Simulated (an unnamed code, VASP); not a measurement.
## One calculation of MgTe, two programs

INCAR

```
SYSTEM = MgTe
ALGO = Normal
EDIFF = 1E-6
EDIFFG = -0.01
ENCUT = 600
GGA = RP
IBRION = 2
ISIF = 3
ISMEAR = -1
LASPH = .True.
LCHARG = .False.
LREAL = .False.
LWAVE = .False.
NELM = 60
NSW = 40
PREC = Accurate
SIGMA = 0.05
```

File KPOINTS:

```
k-points
0
Gamma
  7 7 4
  0 0 0
```

POSCAR

```
MgTe
1.0
    4.5200000000      0.0000000000      0.0000000000
   -2.2600000000      3.9144348251      0.0000000000
    0.0000000000      0.0000000000      7.3300000000
Te Mg
2 2
Direct
    0.6666666667      0.3333333333      0.8850000000
    0.3333333333      0.6666666667      0.3850000000
    0.6666666667      0.3333333333      0.5000000000
    0.3333333333      0.6666666667      0.0000000000
```

The input input.yaml:

```yaml
crystal:
  lattice:
    - [4.52, 0.0, 0.0]
    - [-2.26, 3.9144348251, 0.0]
    - [0.0, 0.0, 7.33]
  atoms:
    - { symbol: Te, position: [0.6666666667, 0.3333333333, 0.885] }
    - { symbol: Te, position: [0.3333333333, 0.6666666667, 0.385] }
    - { symbol: Mg, position: [0.6666666667, 0.3333333333, 0.5] }
    - { symbol: Mg, position: [0.3333333333, 0.6666666667, 0.0] }
hamiltonian:
  xc: rpbe
  pseudopotentials: { kind: paw }
kpoints:
  mp_grid: { grid: [7, 7, 4] }
scf:
  occupations: { method: fermi_dirac, width: 0.05 }
output:
  forces: true
  stress: true
  eigenvalues: true
relax:
  f_tol: 0.01
  max_steps: 40
  cell: { stress_tol: 0.05 }
```

Alike in both runs: task relaxation of cell and atoms; functional RPBE; k mesh 7 × 7 × 4; occupations fermi-dirac, width 0.05 eV; no spin polarisation.

|  | VASP | unnamed code |
| --- | --- | --- |
| version | VASP 6.6.1 | unnamed code |
| potentials or method | VASP PAW PBE potentials, release 64 (Te, Mg) | unnamed-code PAW |
| plane-wave cutoff (eV) | 600 | 420 |
| valence electrons in the cell | 16 | 52 |

```csv
,VASP,unnamed code,unnamed code less VASP
"gap on the k mesh at the Fermi level, each at its own relaxed structure (eV)",2.40,2.41,+0.009
relaxed volume (Å³/atom),35.59,35.67,+0.083
relaxed cell length with the largest relative difference (Å),7.577,7.584,+0.0064
energy change over the relaxation (meV/atom),-36,-37,-1.2
```

The two sets of potentials don't hold the same shells in valence.

Caveats: spin-orbit coupling is left out, which moves the levels of the heavy elements; the PAW data sets were made with another functional, which shifts forces and pressure a little (VASP); odd divisions of the mesh miss points on the zone boundary, where band edges often lie, so the gap on the mesh can be too wide (unnamed code); the plane-wave basis is chosen anew once the cell has moved, so the energies of steps on either side of that aren't comparable (unnamed code); the volume moved by +10 % from the deposited cell, more than functionals usually miss (unnamed code); the PAW data sets come from PBE, with cores solved anew for the run's functional, which leaves a small shift of forces and pressure (unnamed code). RPBE and its kin give volumes clearly too large for solids. Zero-point motion and thermal expansion aren't in these numbers.

Run times:

|  | VASP | unnamed code |
| --- | --- | --- |
| wall time | not given | 34 s |
| run on | 1 core | 1 thread |
| processor | Intel Xeon Platinum 8488C (Sapphire Rapids) | Intel Xeon at 2.3 GHz |
| launch command | `mpirun -np 1 vasp_std > vasp.out` | `dft run input.yaml --threads 1 --pin off --max-ram 3584MiB --backend cpu --events-out ev --progress --plain --runs-dir out` |

Each run was timed once on a host shared with other jobs, which can slow it. The unnamed code's time covers its whole relaxation, of 6 steps. The unnamed code was a development build. These times show the scale of the cost.
